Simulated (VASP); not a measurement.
Set up this calculation in VASP 6.6.1, as the native input.

- Task: relaxation of the atoms
- Functional: PBEsol
- Potentials or basis: VASP PAW PBE potentials, release 64 (Fe, Bi_d, O)
- Cutoff: 520 eV
- k mesh: 5 × 5 × 5
- Occupations: fermi-dirac, width 0.02 eV
- Spin: collinear spin, ferromagnetic start
- Starting moments: [5.0, 5.0, 0.0, 0.0, 0.0, 0.0, 0.0, 0.0, 0.0, 0.0] μB
- Hubbard terms: Fe d U = 4.0 eV
- Further INCAR settings: ALGO = Fast; EDIFF = 1e-07; IBRION = 2; EDIFFG = -0.01; NSW = 80

The structure of FeBiO3 lies in POSCAR:

```
FeBiO3                                  
1.0
    2.8123025260      1.6236836204      4.6529457045
   -2.8123025260      1.6236836204      4.6529457045
    0.0000000000     -3.2473672408      4.6529457045
  Fe              Bi              O             
     2     2     6
Direct
     0.2226612629931338    0.2226612629931338    0.2226612629931338
     0.7226612629931339    0.7226612629931339    0.7226612629931339
     0.9992419229352086    0.9992419229352086    0.9992419229352086
     0.4992419229352086    0.4992419229352086    0.4992419229352086
     0.3888721486404665    0.5368673614407727    0.9364573039904247
     0.9364573039904247    0.3888721486404665    0.5368673614407727
     0.5368673614407727    0.9364573039904247    0.3888721486404665
     0.4364573039904249    0.0368673614407727    0.8888721486404666
     0.0368673614407727    0.8888721486404666    0.4364573039904249
     0.8888721486404666    0.4364573039904249    0.0368673614407727
```

The cell isn't the ideal one: a relaxed cell with its volume scaled by 1.02.

One way to write it, as run:

INCAR

```
PREC = Accurate
ENCUT = 520
EDIFF = 1E-7
ISMEAR = -1
SIGMA = 0.02
LREAL = False
LASPH = True
NELM = 150
ALGO = Fast
ISIF = 2
LWAVE = False
LCHARG = False
ISPIN = 2
MAGMOM = 5 5 0 0 0 0 0 0 0 0
LORBIT = 11
LMAXMIX = 4
LDAU = True
LDAUTYPE = 2
LDAUL = 2 -1 -1
LDAUU = 4 0 0
LDAUJ = 0 0 0
LDAUPRINT = 1
GGA = PS
IBRION = 2
NSW = 80
EDIFFG = -0.01
LEFG = True
```

KPOINTS

```
regular mesh
0
Gamma
  5 5 5
```

Potentials or basis: VASP PAW PBE potentials, release 64 (Fe, Bi_d, O).

Run with:

```console
$ cat potpaw_PBE.64/Fe/POTCAR potpaw_PBE.64/Bi_d/POTCAR potpaw_PBE.64/O/POTCAR > POTCAR
$ mpirun -np 1 vasp_std > vasp.out
```

It gave:

```json
{
  "Energy gained by relaxing": "0.7 meV/atom",
  "Ionic steps": "7",
  "Pressure after relaxing": "-3.9 GPa",
  "Largest force after relaxing": "0.009 eV/Å",
  "Band gap on the k mesh": "1.42 eV, indirect (least direct gap 1.48 eV)",
  "Net moment": "10.00 μB per cell",
  "Site moments": "Fe +4.29; Bi +0.02; O +0.19 μB",
  "Valence electrons inside the program's atomic spheres": "Fe 6.70; Bi 12.52; O 4.97"
}
```

Caveat: the PAW data sets were made with another functional, which shifts forces and pressure a little; spin-orbit coupling is left out, which as a rule narrows the gap of such compounds by several tenths of an eV; an odd mesh through Γ misses points on the zone boundary, where band edges often lie; only a ferromagnetic start was run, and an antiferromagnetic order may lie lower in energy.

Wall time 41 min on 1 thread of AMD EPYC 7R43 64-Core Processor (Zen 3), with other jobs on the host, peak memory 0.41 GiB.
